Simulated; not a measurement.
**Spin-resolved density of states of GdMg (Pm-3m)**

```xyz
2
Lattice="3.8240 0.0000 0.0000 0.0000 3.8240 0.0000 0.0000 0.0000 3.8240" Properties=species:S:1:pos:R:3 pbc="T T T"
Gd    0.0000    0.0000    0.0000
Mg    1.9120    1.9120    1.9120
```

Geometry: a structure as deposited in COD; nothing is relaxed.

Settings: PBE, 9×9×9 k mesh, Fermi–Dirac smearing of 0.05 eV. LAPW is all-electron LAPW. Site moments are integrated in spheres about the atoms. Start moments (μB): Gd1 7. DFT+U (Dudarev's form): U = 4.0 eV on Gd f.

Q: Give the density of states by spin, smoothed by a Gaussian of 0.15 eV.

A: 
```tsv
E − E_F (eV)	majority (states/eV/cell)	minority (states/eV/cell)
-7.00	0.96	0.00
-6.70	0.00	0.00
-6.40	0.00	0.00
-6.10	0.00	0.00
-5.80	0.02	0.00
-5.50	0.07	0.00
-5.20	0.11	0.04
-4.90	0.14	0.08
-4.60	0.18	0.12
-4.30	0.21	0.15
-4.00	0.25	0.19
-3.70	0.32	0.22
-3.40	0.44	0.27
-3.10	0.57	0.37
-2.80	0.57	0.56
-2.50	0.38	0.69
-2.20	0.39	0.38
-1.90	0.42	0.29
-1.60	0.67	0.30
-1.30	1.09	0.34
-1.00	0.92	0.64
-0.70	0.92	1.08
-0.40	1.20	0.83
-0.10	1.02	0.65
0.20	0.46	1.00
0.50	0.89	1.10
0.80	1.04	0.60
1.10	0.80	0.55
1.40	1.50	1.62
1.70	1.57	6.53
```
Site moments (μB): Gd1 7.59, Mg2 0.04. Cell moment 7.81 μB.

Löwdin populations of d and f shells (filled inner shells left out):

```json
{"shell": "Gd1 5d", "up": "1.73", "down": "0.98"}
{"shell": "Gd1 4f", "up": "7.00", "down": "0.01"}
```

Further occupied bands lie below the window, the nearest with its top at -7.3 eV.

Spin–orbit coupling is left out although heavy atoms are present. With open f shells a run can end in a state that isn't the lowest. These are results for the start and cell typed. The real compound can order otherwise, in a larger cell, or not at all, since semilocal functionals at zero temperature often overstate magnetism.

Timing: the run behind this (2 atoms in its input) took 18 s of wall time on one thread of Arm Neoverse V2, with a peak memory of 0.41 GiB. The command was `dft run input.yaml --threads 1 --pin off --max-ram 3072MiB --backend cpu --events-out ev --progress --plain --runs-dir out`. The host was shared with other jobs. The program was a development build.
